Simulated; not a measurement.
**Calculated ¹⁴N nuclear quadrupole resonance for Ge3N4**

Cell: a COD entry, atoms as given.

Space group I-43d (No. 220); a = 6.8652 Å.

```csv
site,Wyckoff,site symmetry,x,y,z
Ge,12b,-4..,0.3750,0.5000,0.7500
N,16c,.3.,0.2776,0.2776,0.2776
```

One atom of each set is listed; the run and its k-mesh use a cell of 14 atoms with edges of 5.95, 5.95, 5.95 Å.

Level of theory: DFT, PBE, plane waves and PAW, scalar-relativistic, 420 eV cutoff, Γ-centred 6×6×6 k-points, Fermi–Dirac smearing 0.02 eV.

¹⁴N: I = 1, Q = 20.44 mb (year-2017 value). Static lattice, zero field.

Q: The simulated lines lie at 3.24 MHz. What are |C_Q|, η and |V_zz| at N?

A: For I = 1 the lines are ν± = (3/4)|C_Q|(1 ± η/3) and ν₀ = |C_Q|η/2. Here |C_Q| = 4.31 MHz, η = 0.00 and |V_zz| = 8.73 × 10²¹ V/m². The calculation gives V_zz negative; the lines don't show the sign. The site has 3 Ge at 1.86 Å.

An axis of threefold or higher order runs through N, so V_zz lies along it and η is zero.

Time and hardware: the run behind this (14 atoms in its input) took 19 s of wall time on one thread of Intel Xeon Platinum 8375C (Ice Lake). The host was shared, and the program was a development build.
